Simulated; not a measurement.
Computed with DFT PBE, scalar-relativistic, plane waves, PAW. All cells share a 420 eV cutoff and Γ-centred k meshes spaced at most about 0.3 Å⁻¹ (about 0.25 or finer for metals, 2π included). No spin polarisation.

All energies are static (0 K, no zero-point motion).

Two forms of PtI₂ were relaxed alike.

A.

```
CELL_PARAMETERS angstrom
7.21185 0.00000 0.00000
0.00000 9.23337 0.00000
-1.65033 0.00000 6.92850
ATOMIC_POSITIONS crystal
Pt 0.78869 0.36823 0.50082
Pt 0.21131 0.86823 0.99918
Pt 0.21131 0.63177 0.49918
Pt 0.78869 0.13177 0.00082
I 0.58344 0.18272 0.25600
I 0.41657 0.68272 0.24400
I 0.41657 0.81728 0.74400
I 0.58344 0.31728 0.75600
I 0.01498 0.06890 0.77416
I 0.98502 0.56890 0.72584
I 0.98502 0.93110 0.22584
I 0.01498 0.43110 0.27416
```

B.

```
CELL_PARAMETERS angstrom
2.04958 1.18332 6.32380
-2.04958 1.18332 6.32380
0.00000 -2.36665 6.32380
ATOMIC_POSITIONS crystal
Pt 0.00000 0.00000 0.00000
I 0.74699 0.74699 0.74699
I 0.25301 0.25301 0.25301
```

**Question.** Which is lower in energy, and by how much?

**Answer.** A is lower, by 269 meV/atom. A has space group P2_1/c (No. 14), 38.4 Å³/atom and a gap of 1.26 eV on its mesh; B has the cadmium chloride type, space group R-3m (No. 166), 30.7 Å³/atom and no gap. Counting I atoms around Pt (those within 1.25 times the shortest such distance or 1.15 times the sum of covalent radii), A has Pt 4 and B has Pt 6. Origin: A, reached from a Materials Project cell; B, invented.

No dispersion correction is applied, so the spacing and binding between layers, chains or molecules are poorly described (P2_1/c, R-3m), and this can change margins and order among such cells. These runs have no spin–orbit coupling, which can matter for I and Pt. Kohn–Sham gaps at this level usually fall short of measured ones. The missing spin–orbit coupling can work the other way here. Cells relaxed within their symmetry can be saddle points.
